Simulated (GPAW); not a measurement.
A run of GPAW 26.7.0 is set up as follows.

File run.py:

```python
from ase.eos import EquationOfState
from ase.io import Trajectory, read
from ase.units import GPa
from gpaw import GPAW, PW

atoms = read('POSCAR')

traj = Trajectory('eos.traj', 'w')
volumes, energies = [], []
for x in [0.94, 0.96, 0.98, 1.0, 1.02, 1.04, 1.06]:
    a = atoms.copy()
    a.set_cell(atoms.cell * x**(1 / 3), scale_atoms=True)
    calc = GPAW(mode=PW(600),
                xc='MGGA_X_TPSS+MGGA_C_TPSS',
                kpts={'size': (11, 11, 11), 'gamma': True},
                occupations={'name': 'fermi-dirac', 'width': 0.05},
                nbands=14,
                convergence={'density': 1e-05, 'energy': 1e-05},
                eigensolver='davidson',
                maxiter=150,
                txt=f'eos-{x:.2f}.txt')
    a.calc = calc
    energies.append(a.get_potential_energy(force_consistent=True))
    volumes.append(a.get_volume())
    p = -a.get_stress()[:3].mean() / GPa
    calc.write(f'eos-{x:.2f}.gpw')
    traj.write(a)
    print(f'{x:.2f} {volumes[-1]:10.4f} A^3 {energies[-1]:14.6f} eV {p:9.3f} GPa', flush=True)

v0, e0, B = EquationOfState(volumes, energies, eos='birchmurnaghan').fit()
print(f'V0 = {v0:.4f} A^3, E0 = {e0:.6f} eV, B0 = {B / GPa:.2f} GPa')
```

Contents of POSCAR:

```
Ti
1.0
   -1.6410000000      1.6410000000      1.6410000000
    1.6410000000     -1.6410000000      1.6410000000
    1.6410000000      1.6410000000     -1.6410000000
Ti
1
Direct
    0.0000000000      0.0000000000      0.0000000000
```

Potentials or basis: GPAW PAW data sets (gpaw-data 1.2.1), pw.

Run with:

```bash
$ OMP_NUM_THREADS=1 python run.py
```

Q: What does it give for the bulk modulus?

A: 106 GPa (rough).

Q: Predict the equilibrium volume.

A: 17.01 Å³/atom (rough: see the caveat).

Energy against volume, from the lowest point:
```
volume (Å³/atom)  energy (meV/atom)
          16.616               3.04
          16.969               0.00
          17.323               2.00
          17.676               8.18
          18.030              19.02
          18.383              33.74
          18.737              52.06
```

Caveat: the fit is doubtful: noisy points or a state that changes with volume; the PAW data sets were made with another functional, which shifts forces and pressure a little.

The TPSS equation of state behind this needed 3.9 min of wall time on one thread of Arm Neoverse V2. The host was shared with other jobs, which can slow a run.
